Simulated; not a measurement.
Si: the effect of functional

Si:

```
CELL_PARAMETERS angstrom
3.75311 0.00000 0.00000
-1.87655 3.25028 0.00000
0.00000 0.00000 6.20335
ATOMIC_POSITIONS crystal
Si 0.66667 0.33333 0.93699
Si 0.33333 0.66667 0.43699
Si 0.66667 0.33333 0.56301
Si 0.33333 0.66667 0.06301
```

This isn't the form of Si at room conditions, which is diamond.

The cell isn't the ideal one: volume scaled by 0.94.

Alike in all runs:

* Program: an electronic-structure code
* Task: single point
* Potentials or basis: all-electron LAPW, scalar-relativistic
* Basis error allowed: 0.002 eV/atom
* k mesh: 8 × 8 × 4
* Occupations: fermi-dirac, width 0.05 eV
* Spin: no spin polarisation

| functional | cutoff | gap on the mesh (eV) | pressure (GPa) | largest force (eV/Å) |
| --- | --- | --- | --- | --- |
| LDA | 211 eV (chosen from the basis error) | 0.18 | 4.1 | 0.01 |
| PBEsol | 210 eV (chosen from the basis error) | 0.17 | 6.0 | 0.02 |
| r2SCAN | 210 eV (chosen from the basis error) | ? | ? | ? |

Q: What does the run with functional r2SCAN give?

A: gap on the mesh 0.46 eV; pressure 7.1 GPa; largest force 0.02 eV/Å.

A k mesh can miss the band edges.

Wall-clock times with 4 atoms in the input: LDA single point, 1.6 s; PBEsol single point, 1.7 s; r2SCAN single point, 1.9 s. They ran on 2 threads of AMD EPYC 9R45 (Zen 5). The times give a sense of scale, and aren't a controlled comparison. The hosts were shared, so the times are rough. The program was a development build.
